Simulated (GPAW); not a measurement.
Crystal: Cr3GaN.

```
Ga Cr N
1.0
     3.82920    0.00000    0.00000
     0.00000    3.82920    0.00000
     0.00000    0.00000    3.82920
Ga Cr N
1 3 1
Direct
  0.00000 0.00000 0.00000
  0.50000 0.50000 0.00000
  0.00000 0.50000 0.50000
  0.50000 0.00000 0.50000
  0.50000 0.50000 0.50000
```

The cell comes from a database or a generator and needn't be the stable form of this composition.

Program: GPAW 26.7.0. Alike in all runs: potentials or basis PAW data sets generated in the run's folder for this functional, pw; spin collinear, ferromagnetic start; cell as given; smearing fermi-dirac 0.05 eV.

Problem. Order these runs on this cell by their pressure, lowest first.
A. level PBEsol+U; U Cr d U = 6 eV; k mesh 7 × 7 × 7; cutoff (eV) 800; maxiter 150; band path GXMGRX,MR; band points 80
B. level PBEsol; k mesh 6 × 6 × 6; cutoff (eV) 600; maxiter 120; convergence default
C. level PBEsol+U; U Cr d U = 1 eV; k mesh 7 × 7 × 7; cutoff (eV) 800; maxiter 150; band path GXMGRX,MR; band points 80
D. level PBEsol+U; U Cr d U = 4 eV; k mesh 7 × 7 × 7; cutoff (eV) 800; maxiter 150; band path GXMGRX,MR; band points 80
E. level PBEsol+U; U Cr d U = 3 eV; k mesh 7 × 7 × 7; cutoff (eV) 800; maxiter 150; band path GXMGRX,MR; band points 80

Solution. B (-9.0 GPa), C (8.3 GPa), E (41.2 GPa), D (48.0 GPa), A (59.7 GPa).

Caveats: only a ferromagnetic start was run, and an antiferromagnetic order may lie lower in energy (some runs); the pressure on the cell as given is tens of GPa (some runs); the cutoff is short for stress and forces, so pressures can be off by a GPa or more (some runs); the moment fell far below its start of 4 μB, so a state of higher moment may lie lower in energy (some runs).

Not every run made on this cell is shown here.

Wall times with 5 atoms in the input: PBEsol single point, 1.7 min on one thread of Arm Neoverse V1; PBEsol+U band structure (4 runs), 4.1 to 5.6 min each on one thread of AMD EPYC 7R43 (Zen 3). The times give a sense of scale, and aren't a controlled comparison. The hosts were shared, so the times are rough.
